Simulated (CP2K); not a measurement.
# Ba2N (R-3m) in CP2K: equation of state, part 2 of 2

CP2K 2026.2. Earlier steps stand in the parts before.

## (5) Single point, PBE, 33.63 Å³/atom (volume scaled by 0.96)

File ba2n_eos.inp:

```
&GLOBAL
  PROJECT ba2n_eos
  RUN_TYPE ENERGY_FORCE
  PRINT_LEVEL LOW
&END GLOBAL
&FORCE_EVAL
  METHOD QS
  STRESS_TENSOR ANALYTICAL
  &DFT
    BASIS_SET_FILE_NAME BASIS_MOLOPT_UZH
    POTENTIAL_FILE_NAME POTENTIAL_UZH
    WFN_RESTART_FILE_NAME previous-RESTART.kp
    &MGRID
      CUTOFF 450
      REL_CUTOFF 60
      NGRIDS 5
    &END MGRID
    &QS
      METHOD GPW
      EPS_DEFAULT 1.0E-10
    &END QS
    &KPOINTS
      SCHEME MONKHORST-PACK 8 8 8
      GAMMA_CENTERED T
      SYMMETRY T
      SYMMETRY_BACKEND SPGLIB
    &END KPOINTS
    &SCF
      SCF_GUESS RESTART
      EPS_SCF 1.0E-6
      MAX_SCF 100
      ADDED_MOS 12
      CHOLESKY OFF
      EPS_EIGVAL 1.0E-7
      &DIAGONALIZATION ON
        ALGORITHM STANDARD
      &END DIAGONALIZATION
      &MIXING ON
        METHOD BROYDEN_MIXING
        ALPHA 0.4
        BETA 1.5
        NBUFFER 8
      &END MIXING
      &SMEAR ON
        METHOD FERMI_DIRAC
        ELECTRONIC_TEMPERATURE [K] 580.226
      &END SMEAR
    &END SCF
    &XC
      &XC_FUNCTIONAL
        &GGA_X_PBE
        &END GGA_X_PBE
        &GGA_C_PBE
        &END GGA_C_PBE
      &END XC_FUNCTIONAL
    &END XC
    &PRINT
      &KPOINTS ON
      &END KPOINTS
      &MULLIKEN ON
      &END MULLIKEN
      &MO ON
        ENERGIES T
        OCCUPATION_NUMBERS T
        &EACH
          QS_SCF 0
        &END EACH
        ADD_LAST NUMERIC
      &END MO
    &END PRINT
  &END DFT
  &SUBSYS
    &CELL
      A 7.7227695605 0.0000000000 0.0000000000
      B 6.7000129740 3.8407025181 0.0000000000
      C 6.7000129739 1.7841742146 3.4011348408
      PERIODIC XYZ
    &END CELL
    &COORD
      SCALED
      Ba  0.7335300000 0.7335300000 0.7335300000
      Ba  0.2664700000 0.2664700000 0.2664700000
      N   0.0000000000 0.0000000000 0.0000000000
    &END COORD
    &KIND Ba
      BASIS_SET TZVP-MOLOPT-PBE-GTH-q10
      POTENTIAL GTH-PBE-q10
    &END KIND
    &KIND N
      BASIS_SET TZVP-MOLOPT-PBE-GTH-q5
      POTENTIAL GTH-PBE-q5
    &END KIND
    &PRINT
      &ATOMIC_COORDINATES ON
      &END ATOMIC_COORDINATES
      &CELL ON
      &END CELL
      &SYMMETRY ON
      &END SYMMETRY
    &END PRINT
  &END SUBSYS
  &PRINT
    &FORCES ON
    &END FORCES
    &STRESS_TENSOR ON
    &END STRESS_TENSOR
  &END PRINT
&END FORCE_EVAL
```

Launch:

```bash
$ OMP_NUM_THREADS=1 cp2k.psmp -i ba2n_eos.inp -o ba2n_eos.out
```

It converged, with:

| Item | Value |
| --- | --- |
| Free energy | -1656.3897 eV |
| Pressure | 2.0 GPa |
| Largest force | 0.250 eV/Å |
| Band gap on the k mesh | none (metal or under the smearing width) |
| Mulliken charges | Ba +0.64; N -1.29 e |

Caveat: Mulliken charges move with the basis; the basis of atomic orbitals isn't converged, which shifts pressures, moduli and gaps.

## (6) Single point, PBE, 36.43 Å³/atom (volume scaled by 1.04)

Changes to ba2n_eos.inp since step 5:

```diff
@@ -73,5 +73,5 @@
     &CELL
-      A 7.7227695605 0.0000000000 0.0000000000
-      B 6.7000129740 3.8407025181 0.0000000000
-      C 6.7000129739 1.7841742146 3.4011348408
+      A 7.9315934395 0.0000000000 0.0000000000
+      B 6.8811814898 3.9445552088 0.0000000000
+      C 6.8811814897 1.8324183292 3.4931016106
       PERIODIC XYZ
```

Potentials or basis: POTENTIAL_UZH Ba GTH-PBE-q10, N GTH-PBE-q5; TZVP-MOLOPT-PBE-GTH basis.

Launch:

```bash
$ OMP_NUM_THREADS=1 cp2k.psmp -i ba2n_eos.inp -o ba2n_eos.out
```

It converged, with:

| Property | Result |
| --- | --- |
| Free energy | -1656.4230 eV |
| Pressure | -0.6 GPa |
| Largest force | 0.194 eV/Å |
| Band gap on the k mesh | none (metal or under the smearing width) |
| Mulliken charges | Ba +0.64; N -1.27 e |

Caveat: Mulliken charges move with the basis; the basis of atomic orbitals isn't converged, which shifts pressures, moduli and gaps.

## (7) Single point, PBE, 32.93 Å³/atom (volume scaled by 0.94)

Changes to ba2n_eos.inp since step 6:

```diff
@@ -73,5 +73,5 @@
     &CELL
-      A 7.9315934395 0.0000000000 0.0000000000
-      B 6.8811814898 3.9445552088 0.0000000000
-      C 6.8811814897 1.8324183292 3.4931016106
+      A 7.6687624120 0.0000000000 0.0000000000
+      B 6.6531582034 3.8138435798 0.0000000000
+      C 6.6531582033 1.7716970636 3.3773499029
       PERIODIC XYZ
```

Launch:

```bash
$ OMP_NUM_THREADS=1 cp2k.psmp -i ba2n_eos.inp -o ba2n_eos.out
```

Results (log left out):

* Free energy: -1656.3580 eV
* Pressure: 2.8 GPa
* Largest force: 0.381 eV/Å
* Band gap on the k mesh: none (metal or under the smearing width)
* Mulliken charges: Ba +0.64; N -1.29 e

Caveat: Mulliken charges move with the basis; the basis of atomic orbitals isn't converged, which shifts pressures, moduli and gaps.

## (8) Single point, PBE, 37.13 Å³/atom (volume scaled by 1.06)

Changes to ba2n_eos.inp since step 7:

```diff
@@ -73,5 +73,5 @@
     &CELL
-      A 7.6687624120 0.0000000000 0.0000000000
-      B 6.6531582034 3.8138435798 0.0000000000
-      C 6.6531582033 1.7716970636 3.3773499029
+      A 7.9821145051 0.0000000000 0.0000000000
+      B 6.9250118529 3.9696804416 0.0000000000
+      C 6.9250118528 1.8440900983 3.5153512653
       PERIODIC XYZ
```

Launch:

```bash
$ OMP_NUM_THREADS=1 cp2k.psmp -i ba2n_eos.inp -o ba2n_eos.out
```

The run converged. Its results:

```
Free energy            : -1656.4118 eV
Pressure               : -1.1 GPa
Largest force          : 0.289 eV/Å
Band gap on the k mesh : none (metal or under the smearing width)
Mulliken charges       : Ba +0.63; N -1.27 e
```

Caveat: Mulliken charges move with the basis; the basis of atomic orbitals isn't converged, which shifts pressures, moduli and gaps.

## (9) Equation of state, PBE

Potentials or basis: POTENTIAL_UZH Ba GTH-PBE-q10, N GTH-PBE-q5; TZVP-MOLOPT-PBE-GTH basis.

No new run: the results of the series are fitted here.

Results:

- Equilibrium volume: 35.70 Å³/atom
- Bulk modulus at fixed shape and positions: 30 GPa
- Pressure derivative of the bulk modulus: 3.6

Energy against volume, from the lowest point:
```csv
volume (Å³/atom),energy (meV/atom)
32.926,23.01
33.627,12.45
34.327,5.27
35.028,1.18
35.729,0.00
36.429,1.35
37.130,5.08
```

Caveat: the cell was scaled at fixed shape and fractional positions, which overstates the stiffness of a crystal with free parameters, most of all of layers and chains; the basis of atomic orbitals isn't converged, which shifts pressures, moduli and gaps. The run has no spin-orbit coupling, so splittings on Ba are missing.
